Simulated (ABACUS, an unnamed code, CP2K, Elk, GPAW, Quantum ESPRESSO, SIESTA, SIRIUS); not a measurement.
# Cost and result for the bulk modulus of TiC

Symmetry: Fm-3m, No. 225, cubic system. Conventional cell: a = 4.331 Å, b = 4.331 Å, c = 4.331 Å, α = 90.00°, β = 90.00°, γ = 90.00°. Ti (site symmetry m-3m) is surrounded by 6 C at 2.17 Å. C (site symmetry m-3m) is surrounded by 6 Ti at 2.17 Å.

The cell is a database's computed one, not the measured one.

| rung | level | program and potentials | cutoff (eV) | k mesh | smearing | core time | chip | bulk modulus (GPa) | notes |
| --- | --- | --- | --- | --- | --- | --- | --- | --- | --- |
| LDA | LDA | unnamed code, all-electron LAPW, scalar-relativistic | - | 11 × 11 × 11 | fermi-dirac 0.05 | 47 s | Arm Neoverse V2 | 282.9 | - |
| GGA | HCTH407 | ABACUS, PseudoDojo NC SR 0.5 PBE stringent, plane waves | 1143 | 9 × 9 × 9 | fermi-dirac 0.05 | - | Intel Xeon Platinum 8488C Sapphire Rapids | 243.3 | potentials made for PBE; fit through 4 volumes |
| non-local van der Waals functional | BEEF-vdW | GPAW, GPAW PAW data sets (gpaw-data 1.2.1) | 800 | 9 × 9 × 9 | fermi-dirac 0.05 | - | Arm Neoverse V2 | 247.3 | potentials made for PBE |
| GGA | PBE | GPAW, SG15 ONCV 1.2 | 1100 | 9 × 9 × 9 | fermi-dirac 0.05 | - | Intel Xeon Platinum 8488C Sapphire Rapids | 250.0 | - |
| LDA | LDA | Quantum ESPRESSO, PseudoDojo 0.4.1 SR LDA standard | 1143 | 11 × 11 × 11 | fermi-dirac 0.05 | - | Arm Neoverse V2 | 282.7 | - |
| LDA | LDA | GPAW, the program's PAW data sets (release 1.2.1) made for this functional | 800 | 11 × 11 × 11 | fermi-dirac 0.05 | - | Arm Neoverse V1 | 282.7 | - |
| GGA | PBEsol | GPAW, PAW data sets generated for this functional | 800 | 11 × 11 × 11 | fermi-dirac 0.05 | - | Arm Neoverse V1 | 267.7 | - |
| GGA | BLYP | SIRIUS, all-electron FP-LAPW, apw+lo standard | - | 11 × 11 × 11 | fermi-dirac 0.05 | - | Arm Neoverse V1 | 232.3 | - |
| GGA | PBE | Elk, all-electron APW+lo, large basis | - | 11 × 11 × 11 | fermi-dirac 0.05 | - | Arm Neoverse V2 | 250.9 | - |
| GGA | PBEsol | SIESTA, files PseudoDojo sr-pbesol-0.4.1-standard, DZP (energy shift 0.003 Ry; two zetas on semicore shells) | - | 11 × 11 × 11 | fermi-dirac 0.05 | - | Intel Xeon Platinum 8375C Ice Lake | 268.2 | atomic basis |
| LDA | LDA | CP2K, GTH_POTENTIALS Ti GTH-PADE-q12, C GTH-PADE-q4; TZVP-MOLOPT-PBE-GTH basis | - | 11 × 11 × 11 | fermi-dirac 0.05 | - | Arm Neoverse V2 | 285.8 | atomic basis |
| GGA | PBEsol | Elk, all-electron APW+lo, large basis | - | 11 × 11 × 11 | fermi-dirac 0.05 | - | Intel Xeon Platinum 8259CL Skylake/Cascade Lake | 268.1 | - |
| GGA | PBE | CP2K, POTENTIAL_UZH Ti GTH-PBE-q12, C GTH-PBE-q4; TZVP-MOLOPT-PBE-GTH basis | - | 11 × 11 × 11 | fermi-dirac 0.05 | - | Arm Neoverse V1 | 251.3 | atomic basis |

Times are single runs on shared hosts, so they are rough; meshes, cutoffs and the tasks' sizes weigh on the time. Task: equation of state. All rows: no spin polarisation. Smearing widths are in eV. For a metal such meshes aren't converged. Meshes differ between rows, which moves values too. Meshes are those of the run's cell of 2 atoms unless a note names another. Runs on faulty files, with rough fits or with known faults for this quantity aren't shown. No row holds spin-orbit coupling.

By rung: LDA 282.7 to 282.9; GGA 232.3 to 268.1; non-local van der Waals functional 247.3; LDA in atomic bases 285.8; GGA in atomic bases 251.3 to 268.2 (GPa).

The bulk modulus of TiC depends far more on the functional than on the program. PBE gives 250.0 to 251.3 GPa and PBEsol 267.7 to 268.2 GPa across quite different basis types, while LDA lies highest and BLYP lowest, at 232.3 GPa. The order follows the usual binding tendencies. LDA overbinds, which shortens the Ti–C bonds and places the equilibrium on a steeper part of the repulsive wall. PBEsol corrects this only partly, PBE goes further, and BLYP, whose correlation part misses the uniform-gas limit, typically underbinds extended solids.

The overall stiffness reflects strong Ti 3d–C 2p covalency, with bonding states filled up to a pseudogap near the Fermi level. The LDA value of 285.8 GPa stands slightly apart from the other LDA results, probably because of its basis or pseudopotentials. Agreement between programs establishes reproducibility for a given functional, not its accuracy against experiment.

Quantum ESPRESSO was version 7.5.
